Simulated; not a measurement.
Crystal: Cu3SbS4.

```xyz
8
Lattice="-2.6955 2.6955 5.3816 2.6955 -2.6955 5.3816 2.6955 2.6955 -5.3816" Properties=species:S:1:pos:R:3 pbc="T T T"
Sb    0.0000    0.0000    0.0000
Cu    0.0000    0.0000    5.3816
Cu    0.0000    2.6955    2.6908
Cu    2.6955    0.0000    2.6908
S    -1.3250    1.3250    6.7693
S     1.3706    1.3706   -1.3876
S     1.3250   -1.3250    6.7693
S     1.3250    1.3250    3.9940
```

```yaml
Program: an electronic-structure code
Task: relaxation of cell and atoms
Functional: PBE
Potentials_or_basis: built-in PAW
Cutoff: "420 eV (not typed: the program's choice for these potentials)"
k_mesh: 5 × 5 × 5
Occupations: fermi-dirac, width 0.05 eV
Spin: no spin polarisation
```

At the start: volume 19.55 Å³/atom.

**Question.** Where does the relaxation end?

**Answer.** It ends after 6 steps and the volume is 20.01 Å³/atom (+2.3 %); space group I-42m (No. 121, to 0.05 Å).

Step by step:
| step | energy change (eV) | largest force (eV/Å) | volume (Å³) |
| --- | --- | --- | --- |
| 1 | 0.0000 | 0.8172 | 156.41 |
| 2 | -0.1335 | 0.3031 | 159.66 |
| 3 | -0.1577 | 0.1187 | 160.47 |
| 4 | -0.1619 | 0.0495 | 159.39 |
| 5 | -0.1628 | 0.0018 | 160.05 |
| 6 | -0.1638 | 0.0017 | 160.05 |

Final structure:
```
Sb Cu S
1.0
    -2.71755    2.71755    5.41788
     2.71755   -2.71755    5.41788
     2.71755    2.71755   -5.41788
Sb Cu S
1 3 4
Direct
  0.00000 0.00000 0.00000
  0.50000 0.50000 0.00000
  0.75000 0.25000 0.50000
  0.25000 0.75000 0.50000
  0.86737 0.39882 0.00000
  0.13263 0.13263 0.53145
  0.39882 0.86737 0.00000
  0.60118 0.60118 0.46855
```

Caveat: the plane-wave basis is chosen anew once the cell has moved, so the energies of steps on either side of that aren't comparable; the run has no spin polarisation.

Cost: the PBE cell relaxation behind this (8 atoms in its input) took 24 s of wall time on 4 threads of Intel Xeon Platinum 8375C (Ice Lake), with a peak memory of 0.68 GiB. Command: `dft run input.yaml --threads 4 --pin off --max-ram 11264MiB --backend cpu --events-out ev --progress --plain --runs-dir out`. The host was shared, so the time is rough. The program was a development build.
